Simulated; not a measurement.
CaHBr: the effect of functional

Crystal: CaHBr.

```
CELL_PARAMETERS angstrom
3.85800 0.00000 0.00000
0.00000 3.85800 0.00000
0.00000 0.00000 7.91100
ATOMIC_POSITIONS crystal
Br 0.50000 0.00000 0.33000
Br 0.00000 0.50000 0.67000
Ca 0.50000 0.00000 0.86000
Ca 0.00000 0.50000 0.14000
H 0.50000 0.50000 0.00000
H 0.00000 0.00000 0.00000
```

Alike in all runs:

| Item | Value |
| --- | --- |
| Program | unnamed code |
| Task | band structure |
| Potentials or basis | all-electron LAPW, scalar-relativistic |
| Basis error allowed | 0.002 eV/atom |
| k mesh | 7 × 7 × 4 |
| Occupations | fermi-dirac, width 0.05 eV |
| Spin | no spin polarisation |

```csv
functional,cutoff,gap on the mesh (eV),pressure (GPa),largest force (eV/Å)
LDA,175 eV (chosen from the basis error),3.56,-2.6,1.11
PBEsol,176 eV (chosen from the basis error),3.68,-0.7,1.14
r2SCAN,177 eV (chosen from the basis error),?,?,?
```

Question: What does the run with functional r2SCAN give?

Answer: gap on the mesh 4.37 eV; pressure 0.7 GPa; largest force 1.25 eV/Å.

Caveats: the mesh misses the band edges, which the band path finds closer together; forces of over 1 eV/Å show positions far from the minimum, so gaps and moduli don't describe the material at rest.

Wall times with 6 atoms in the input: LDA band structure, 7.7 s; PBEsol band structure, 8.5 s; r2SCAN band structure, 8.7 s. They ran on 4 threads of Intel Xeon 6975P-C (Granite Rapids). The times give a sense of scale, and aren't a controlled comparison. The hosts were shared, and the program was a development build.
